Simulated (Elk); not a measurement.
# Sb (I4/mmm) in Elk: further runs

The runs below take Sb through equation of state, with LDA.

All numbers are computed with Elk 11.2.3 (patched build); they aren't measurements. Logs are shortened: lines on timing, memory, paths and dates and some standing lists are left out, and cuts for length are marked.

## Step 1: The crystal as given

It takes space group I4/mmm (No. 139, tetragonal). Conventional cell: a = 3.153 Å, b = 3.153 Å, c = 5.424 Å, α = 90.00°, β = 90.00°, γ = 90.00°. Sb (site symmetry 4/mmm) has 12 Sb at 3.15 to 3.51 Å as nearest neighbours.

This isn't the form of Sb at room conditions, which is rhombohedral.

## Step 2: Equation of state, LDA, 25.34 Å³/atom (volume scaled by 0.94)

The input, elk.in:

```
tasks
  0

xctype
  3

rgkmax
  10.0

gmaxvr
  20.0

lmaxapw
  10

lmaxo
  10

nrmtscf
  1.5

nxlo
  2

lorbcnd
  .true.

nempty
  8

epspot
  1e-06

epsengy
  1e-05

maxscl
  120

stype
  3

swidth
  0.001837466

tforce
  .true.

sppath
  './'

avec
  -2.91841151013 2.91841151013 5.02020336527
  2.91841151013 -2.91841151013 5.02020336527
  2.91841151013 2.91841151013 -5.02020336527

atoms
  1
  'Sb.in'
  1
  0.0000000000 0.0000000000 0.0000000000   0.000 0.000 0.000

ngridk
  12 12 12
```

The input, Sb.in:

```
 'Sb'                                       : spsymb
 'antimony'                                 : spname
  -51.0000                                  : spzn
   221954.9021                              : spmass
  0.280056E-06    2.6000    44.3358    600    : rminsp, rmt, rmaxsp, nrmt
  17                                        : nstsp
   1   0   1   2.00000  T                   : nsp, lsp, ksp, occsp, spcore
   2   0   1   2.00000  T
   2   1   1   2.00000  T
   2   1   2   4.00000  T
   3   0   1   2.00000  T
   3   1   1   2.00000  T
   3   1   2   4.00000  T
   3   2   2   4.00000  T
   3   2   3   6.00000  T
   4   0   1   2.00000  T
   4   1   1   2.00000  T
   4   1   2   4.00000  T
   4   2   2   4.00000  F
   4   2   3   6.00000  F
   5   0   1   2.00000  F
   5   1   1   1.00000  F
   5   1   2   2.00000  F
   1                                        : apword
    0.1500   0  F                           : apwe0, apwdm, apwve
   0                                        : nlx
   5                                        : nlorb
   0   2                                    : lorbl, lorbord
    0.1500   0  F                           : lorbe0, lorbdm, lorbve
    0.1500   1  F
   1   2                                    : lorbl, lorbord
    0.1500   0  F                           : lorbe0, lorbdm, lorbve
    0.1500   1  F
   2   2                                    : lorbl, lorbord
    0.1500   0  F                           : lorbe0, lorbdm, lorbve
    0.1500   1  F
   2   2                                    : lorbl, lorbord
    0.1500   0  F                           : lorbe0, lorbdm, lorbve
   -1.2137   0  T
   0   2                                    : lorbl, lorbord
    0.1500   0  F                           : lorbe0, lorbdm, lorbve
   -0.4804   0  T
```

Potentials or basis: APW+lo converged.

On the command line:

```console
$ OMP_NUM_THREADS=2 elk
```

INFO.OUT:

```text
┌─────────────────────────┐
│ Elk code version 11.2.3 │
└─────────────────────────┘

All units are atomic (Hartree, Bohr, etc.)

┌─────────────────────────────────────────────────┐
│ Ground-state run starting from atomic densities │
└─────────────────────────────────────────────────┘

Lattice vectors :
  -2.918411510       2.918411510       5.020203365
   2.918411510      -2.918411510       5.020203365
   2.918411510       2.918411510      -5.020203365

Reciprocal lattice vectors :
  0.2999915407E-16   1.076473500      0.6257899183
   1.076473500      0.2999915407E-16  0.6257899183
   1.076473500       1.076473500      0.2748585401E-16

Unit cell volume      :    171.0308133
Brillouin zone volume :    1.450324703

Muffin-tin inner radius fraction :   0.1000000000E-01

Nuclei treated as point charges

Species : 1 (Sb)
 parameters loaded from : Sb.in
 name : antimony
 nuclear charge    :   -51.00000000
 electronic charge :    51.00000000
 atomic mass :    221954.9021
 muffin-tin radius :    2.600000000
 number of radial points in muffin-tin :    897
 inner part over the whole radius :   0.9971803578E-02
 number on inner part of muffin-tin    :    646
 approximate nuclear radius :   0.8886795689E-04
 number of mesh points to nuclear radius :    337
 atomic positions (lattice), magnetic fields (Cartesian) :
  1 :   0.00000000  0.00000000  0.00000000    0.00000000  0.00000000  0.00000000

Total number of atoms per unit cell :    1
Total muffin-tin volume :    73.62217664
 ratio of muffin-tin to unit cell volume :   0.4304614779

Spin treatment :
 spin-unpolarised

Number of Bravais lattice symmetries :   16
Number of crystal symmetries         :   16
Crystal has inversion symmetry
Real symmetric eigensolver will be used

k-point grid :     12    12    12
k-point offset :    0.000000000       0.000000000       0.000000000
k-point set is reduced with full crystal symmetry group
Total number of k-points :      163

Muffin-tin radius times maximum |G+k| :    10.00000000
 using average radius
Maximum |G+k| for APW functions       :    3.846153846
Maximum (1/2)|G+k|²                   :    7.396449704
Maximum |G| for potential and density :    20.00000000
Constant for pseudocharge density :   13
 order of it for each species :   20
 order of it for pair densities of each species (exact exchange by exxq0 0: 24) :   19
Radial integration step length :    1

G-vector grid sizes :     42    42    42
Number of G-vectors :    23135

Maximum angular momentum used for
 APW functions            :   10
 outer part of muffin-tin :   10
 inner part of muffin-tin :    2

Total nuclear charge    :   -51.00000000
Total core charge       :    36.00000000
Total valence charge    :    15.00000000
Total excess charge     :    0.000000000
Total electronic charge :    51.00000000

Effective Wigner radius, rₛ :   0.9285497808

Number of empty states         :      8
Total number of valence states :     16
Total number of core states    :     36

Conduction state local-orbitals added automatically
Third-order local-orbitals added for an l without core states : F
Total number of local-orbitals :    152

Exchange-correlation functional :      3     0     0
 Perdew-Wang/Ceperley-Alder, Phys. Rev. B 45, 13244 (1992)
 gradient requirement :    0
 local density approximation (LDA)

Smearing type :    3
[... 16 lines left out ...]

Energies :
 Fermi                       :     0.16914220457213
 sum of occupied eigenvalues :     -3925.7869781982
 electron kinetic            :      6832.9988356344
 core electron kinetic       :      6685.5951097483
 Coulomb                     :     -13146.306081363
 Coulomb potential           :     -10534.286404314
 nuclear-nuclear             :     -675.70268461722
 electron-nuclear            :     -14420.051101395
 Madelung                    :     -7879.1628792065
 xc potential                :     -224.49940951902
 exchange                    :     -160.30700302934
 correlation                 :     -4.8945137400306
 electron entropic           :    -0.18451431909687E-03
 total energy                :     -6478.5089470126

Density of states at Fermi energy :    16.52240253
 (states/Hartree/unit cell)

Estimated indirect band gap :   0.2141819060E-02
 from k-point 16 to k-point 82
Estimated direct band gap   :   0.2958317898E-01
 at k-point 127

Charges :
 core                        :    36.00000000
 valence                     :    15.00000000
 interstitial                :    2.048636855
 muffin-tins (core leakage)
  species : 1 (Sb)
   atom 1                    :    48.95136315     (  0.8246363840E-03)
 total in muffin-tins        :    48.95136315
 total calculated charge     :    50.99917643
 total charge                :    51.00000000
 error                       :   0.8235679361E-03

┌─────────────────┐
│ Loop number : 2 │
└─────────────────┘

Energies :
 Fermi                       :     0.17039366827015
 sum of occupied eigenvalues :     -3925.7364010789
 electron kinetic            :      6832.4587355527
 core electron kinetic       :      6685.1979177062
 Coulomb                     :     -13146.318781045
 Coulomb potential           :     -10534.284653752
 nuclear-nuclear             :     -675.70268461722
 electron-nuclear            :     -14420.079275417
 Madelung                    :     -7879.1764541688
 xc potential                :     -223.91048287959
 exchange                    :     -160.30758160412
 correlation                 :     -4.8945270136489
 electron entropic           :    -0.18464957938479E-03
 total energy                :     -6479.0623387595

Density of states at Fermi energy :    16.53508041
 (states/Hartree/unit cell)

Estimated indirect band gap :   0.2148080806E-02
 from k-point 16 to k-point 82
Estimated direct band gap   :   0.2958147924E-01
 at k-point 127

Charges :
 core                        :    36.00000000
 valence                     :    15.00000000
 interstitial                :    2.048443537
 muffin-tins (core leakage)
  species : 1 (Sb)
   atom 1                    :    48.95155646     (  0.8243066105E-03)
 total in muffin-tins        :    48.95155646
 total calculated charge     :    50.99917676
 total charge                :    51.00000000
 error                       :   0.8232388210E-03

RMS change in Kohn-Sham potential (target) :   0.6087588407E-01 (  0.1000000000E-05)
Absolute change in total energy (target)   :   0.5533917468     (  0.1000000000E-04)

[... 12 loops left out; their totals and residuals stand in TOTENERGY.OUT and RMSDVS.OUT ...]

┌──────────────────┐
│ Loop number : 15 │
└──────────────────┘

Energies :
 Fermi                       :     0.30974495717007
 sum of occupied eigenvalues :     -3919.3547963512
 electron kinetic            :      6833.9942750049
 core electron kinetic       :      6685.8808683908
 Coulomb                     :     -13146.932610220
 Coulomb potential           :     -10534.216378762
 nuclear-nuclear             :     -675.70268461722
 electron-nuclear            :     -14421.504072463
 Madelung                    :     -7879.8244208395
 xc potential                :     -219.13269259426
 exchange                    :     -160.33740592979
 correlation                 :     -4.8952704211228
 electron entropic           :    -0.19706726811142E-03
 total energy                :     -6478.1712086337

Density of states at Fermi energy :    17.70267561
 (states/Hartree/unit cell)

Estimated indirect band gap :   0.2615594652E-02
 from k-point 16 to k-point 82
Estimated direct band gap   :   0.2938261399E-01
 at k-point 127

Charges :
 core                        :    36.00000000
 valence                     :    15.00000000
 interstitial                :    2.034983379
 muffin-tins (core leakage)
  species : 1 (Sb)
   atom 1                    :    48.96501662     (  0.8000657246E-03)
 total in muffin-tins        :    48.96501662
 total calculated charge     :    50.99920095
 total charge                :    51.00000000
 error                       :   0.7990477093E-03

RMS change in Kohn-Sham potential (target) :   0.3275644887E-08 (  0.1000000000E-05)
Absolute change in total energy (target)   :   0.5516603778E-05 (  0.1000000000E-04)

Convergence targets achieved

┌──────────────────┐
│ Loop number : 16 │
└──────────────────┘

Energies :
 Fermi                       :     0.30974495713398
 sum of occupied eigenvalues :     -3919.3547963570
 electron kinetic            :      6833.9942749998
 core electron kinetic       :      6685.8808683887
 Coulomb                     :     -13146.932610217
 Coulomb potential           :     -10534.216378758
 nuclear-nuclear             :     -675.70268461722
 electron-nuclear            :     -14421.504072460
 Madelung                    :     -7879.8244208382
 xc potential                :     -219.13269259890
 exchange                    :     -160.33740592979
 correlation                 :     -4.8952704211265
 electron entropic           :    -0.19706727009480E-03
 total energy                :     -6478.1712086356

Density of states at Fermi energy :    17.70267580
 (states/Hartree/unit cell)

Estimated indirect band gap :   0.2615594656E-02
 from k-point 16 to k-point 82
Estimated direct band gap   :   0.2938261393E-01
 at k-point 127

Charges :
 core                        :    36.00000000
 valence                     :    15.00000000
 interstitial                :    2.034983379
 muffin-tins (core leakage)
  species : 1 (Sb)
   atom 1                    :    48.96501662     (  0.8000657244E-03)
 total in muffin-tins        :    48.96501662
 total calculated charge     :    50.99920095
 total charge                :    51.00000000
 error                       :   0.7990477092E-03

┌──────────────────────────────┐
│ Self-consistent loop stopped │
└──────────────────────────────┘

Warning : core states of species 1 leak from the muffin-tin :   0.8000657244E-03

Wrote STATE.OUT

Forces :
 species :    1 (Sb)
  atom :    1
   Hellmann-Feynman          :     0.00000000    0.00000000   -0.00000000
   IBS                       :     0.00000000    0.00000000    0.00000000
   total force               :     0.00000000    0.00000000    0.00000000
   total magnitude           :     0.00000000
```

It took 45 s on 2 threads of Arm Neoverse V2, shared host; peak memory 0.15 GiB.

What came out:

```yaml
Free_energy: -176280.0189 eV
Band_gap_on_the_k_mesh: none (metal or under the smearing width)
Density_of_states_at_the_Fermi_level: 0.65 states/eV per cell
```

Caveat: some core charge leaks from the spheres.

## Step 3: Equation of state, LDA, 25.88 Å³/atom (volume scaled by 0.96)

Edit elk.in of step 2 so:

```diff
@@ -52,5 +52,5 @@
 avec
-  -2.91841151013 2.91841151013 5.02020336527
-  2.91841151013 -2.91841151013 5.02020336527
-  2.91841151013 2.91841151013 -5.02020336527
+  -2.93896438104 2.93896438104 5.05555807484
+  2.93896438104 -2.93896438104 5.05555807484
+  2.93896438104 2.93896438104 -5.05555807484
```

Sb.in is that of step 2.

Potentials or basis: APW+lo converged.

On the command line:

```console
$ OMP_NUM_THREADS=2 elk
```

Run time: 46 s. Hardware: 2 threads of Arm Neoverse V2, shared host; peak memory 0.15 GiB.

It converged, with:

- Free energy: -176280.0225 eV
- Band gap on the k mesh: none (metal or under the smearing width)
- Density of states at the Fermi level: 0.65 states/eV per cell

Caveat: some core charge leaks from the spheres.

## Step 4: Equation of state, LDA, 26.42 Å³/atom (volume scaled by 0.98)

Edit elk.in of step 3 so:

```diff
@@ -52,5 +52,5 @@
 avec
-  -2.93896438104 2.93896438104 5.05555807484
-  2.93896438104 -2.93896438104 5.05555807484
-  2.93896438104 2.93896438104 -5.05555807484
+  -2.95923374143 2.95923374143 5.09042509447
+  2.95923374143 -2.95923374143 5.09042509447
+  2.95923374143 2.95923374143 -5.09042509447
```

Sb.in is that of step 3.

On the command line:

```console
$ OMP_NUM_THREADS=2 elk
```

Wall time 47 s (2 threads of Arm Neoverse V2, shared host); peak memory 0.15 GiB.

It converged, with:

```yaml
Free_energy: -176280.0211 eV
Band_gap_on_the_k_mesh: none (metal or under the smearing width)
Density_of_states_at_the_Fermi_level: 0.67 states/eV per cell
```

Caveat: some core charge leaks from the spheres.

## Step 5: Equation of state, LDA, 26.96 Å³/atom

Edit elk.in of step 4 so:

```diff
@@ -52,5 +52,5 @@
 avec
-  -2.95923374143 2.95923374143 5.09042509447
-  2.95923374143 -2.95923374143 5.09042509447
-  2.95923374143 2.95923374143 -5.09042509447
+  -2.97922917053 2.97922917053 5.12482090200
+  2.97922917053 -2.97922917053 5.12482090200
+  2.97922917053 2.97922917053 -5.12482090200
```

Sb.in is that of step 4.

On the command line:

```console
$ OMP_NUM_THREADS=2 elk
```

Wall time 48 s (2 threads of Arm Neoverse V2, shared host); peak memory 0.15 GiB.

Results (log left out):

- Free energy: -176280.0151 eV
- Band gap on the k mesh: none (metal or under the smearing width)
- Density of states at the Fermi level: 0.69 states/eV per cell

Caveat: some core charge leaks from the spheres.

## Step 6: Equation of state, LDA, 27.50 Å³/atom (volume scaled by 1.02)

Edit elk.in of step 5 so:

```diff
@@ -52,5 +52,5 @@
 avec
-  -2.97922917053 2.97922917053 5.12482090200
-  2.97922917053 -2.97922917053 5.12482090200
-  2.97922917053 2.97922917053 -5.12482090200
+  -2.99895973996 2.99895973996 5.15876110243
+  2.99895973996 -2.99895973996 5.15876110243
+  2.99895973996 2.99895973996 -5.15876110243
```

Sb.in is that of step 5.

Potentials or basis: APW+lo converged.

On the command line:

```console
$ OMP_NUM_THREADS=2 elk
```

Run time: 48 s. Hardware: 2 threads of Arm Neoverse V2, shared host; peak memory 0.15 GiB.

The run converged. Its results:

```
Free energy                          : -176280.0051 eV
Band gap on the k mesh               : none (metal or under the smearing width)
Density of states at the Fermi level : 0.71 states/eV per cell
```

Caveat: some core charge leaks from the spheres.

## Step 7: Equation of state, LDA

This step only gathers the single runs of the series.

What came out:

```yaml
Equilibrium_volume: 25.99 Å³/atom
Bulk_modulus_at_fixed_shape_and_positions: 71 GPa
Pressure_derivative_of_the_bulk_modulus: "4.4 (rough: it moves with the points fitted)"
```

Energy against volume, from the lowest point:
```csv
volume (Å³/atom),energy (meV/atom)
25.344,3.59
25.883,0.00
26.423,1.43
26.962,7.42
27.501,17.40
```

Caveat: the cell was scaled at fixed shape and fractional positions, which overstates the stiffness of a crystal with free parameters, most of all of layers and chains. The run has no spin-orbit coupling, so splittings on Sb are missing.
